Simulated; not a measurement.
AlN: the effect of functional

The system is AlN.

```
Al N
1.0
     3.28989    0.00000    0.00000
    -1.64494    2.84912    0.00000
     0.00000    0.00000    4.15946
Al N
2 2
Direct
  0.66667 0.33333 0.25000
  0.33333 0.66667 0.75000
  0.66667 0.33333 0.75000
  0.33333 0.66667 0.25000
```

Measurements of this composition are mostly on another form, of space group No. 186.

The cell isn't the ideal one: volume scaled by 0.98.

Alike in all runs:

| Item | Value |
| --- | --- |
| Program | unnamed code |
| Task | single point |
| Potentials or basis | all-electron LAPW, scalar-relativistic |
| Basis error allowed | 0.002 eV/atom |
| k mesh | 9 × 9 × 7 |
| Occupations | fermi-dirac, width 0.05 eV |
| Spin | no spin polarisation |

```tsv
functional	cutoff	gap on the mesh (eV)	pressure (GPa)
LDA	344 eV (chosen from the basis error)	?	?
PBEsol	343 eV (chosen from the basis error)	3.33	0.7
r2SCAN	343 eV (chosen from the basis error)	4.01	-0.6
```

Question: What does the run with functional LDA give?

Answer: gap on the mesh 3.43 eV; pressure -4.6 GPa.

Caveats: an odd mesh through Γ misses points on the zone boundary, where band edges often lie.

Wall times with 4 atoms in the input: PBEsol single point, 3.7 s; LDA single point, 3.7 s; r2SCAN single point, 4.9 s. They ran on 2 threads of Intel Xeon 6975P-C (Granite Rapids). This isn't a like-for-like benchmark. The hosts were shared, so the times are rough. The program was a development build.
